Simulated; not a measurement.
## ZrO$_{2}$: random displacements

Method: DFT r2SCAN, scalar-relativistic, plane waves, PAW. The runs took a 500 eV cutoff, a Γ-centred 6×6×6 mesh and Gaussian smearing (0.05 eV). No spin polarisation. Energies are free energies at this smearing, counted from the undisturbed cell; pressure is positive in compression.

The undisturbed cell (as given, not relaxed at this level; this fluorite-type form isn't the usual structure):

```yaml
crystal:
  lattice:
    - [5.07000, 0.00000, 0.00000]
    - [0.00000, -5.07000, 0.00000]
    - [0.00000, 0.00000, -5.07000]
  atoms:
    - { symbol: Zr, position: [0.00000, 0.50000, 0.50000] }
    - { symbol: Zr, position: [0.50000, 0.00000, 0.50000] }
    - { symbol: Zr, position: [0.50000, 0.50000, 0.00000] }
    - { symbol: Zr, position: [0.00000, 0.00000, 0.00000] }
    - { symbol: O, position: [0.25000, 0.25000, 0.25000] }
    - { symbol: O, position: [0.75000, 0.75000, 0.25000] }
    - { symbol: O, position: [0.75000, 0.25000, 0.75000] }
    - { symbol: O, position: [0.25000, 0.75000, 0.75000] }
    - { symbol: O, position: [0.75000, 0.75000, 0.75000] }
    - { symbol: O, position: [0.25000, 0.25000, 0.75000] }
    - { symbol: O, position: [0.25000, 0.75000, 0.25000] }
    - { symbol: O, position: [0.75000, 0.25000, 0.25000] }
```

After a displacement of all atoms with no net shift and a strain of the cell, the run gives ΔE = 129.4 meV/atom; stress (xx, yy, zz, yz, xz, xy; compression positive) (14.14, 3.42, 1.49, -4.09, 0.91, 1.53) GPa; gap on the mesh 3.36 eV.

```tsv
atom	Fx (eV/Å)	Fy	Fz
Zr1	-2.570	-1.519	2.173
Zr2	2.136	-0.103	2.358
Zr3	2.517	0.798	-3.288
Zr4	-2.746	0.758	-2.736
O5	1.623	0.850	0.417
O6	-1.887	-0.130	-0.671
O7	0.473	-0.609	0.707
O8	-2.688	-0.287	0.956
O9	2.338	0.592	0.547
O10	-0.198	0.807	0.484
O11	1.820	-0.681	-0.126
O12	-0.819	-0.478	-0.822
```

(1) Which displacements (Å, in the unstrained cell) and strain were applied?

Results:

(1)
```tsv
atom	ux	uy	uz
Zr1	0.06	0.16	-0.04
Zr2	0.00	0.01	-0.01
Zr3	-0.06	-0.16	0.11
Zr4	0.09	-0.06	0.07
O5	-0.06	0.03	-0.10
O6	0.05	0.06	0.07
O7	-0.05	0.05	-0.03
O8	0.11	-0.08	-0.02
O9	-0.09	-0.05	0.00
O10	0.01	-0.13	-0.09
O11	-0.13	0.07	0.01
O12	0.07	0.09	0.03
```
Strain (Voigt, engineering shear): (-0.0117, 0.0120, 0.0108, 0.0068, -0.0270, -0.0039).

Cost: 1 run of about 2.1 core-minutes, on Intel Xeon Processor @ 2.70GHz (shared hosts).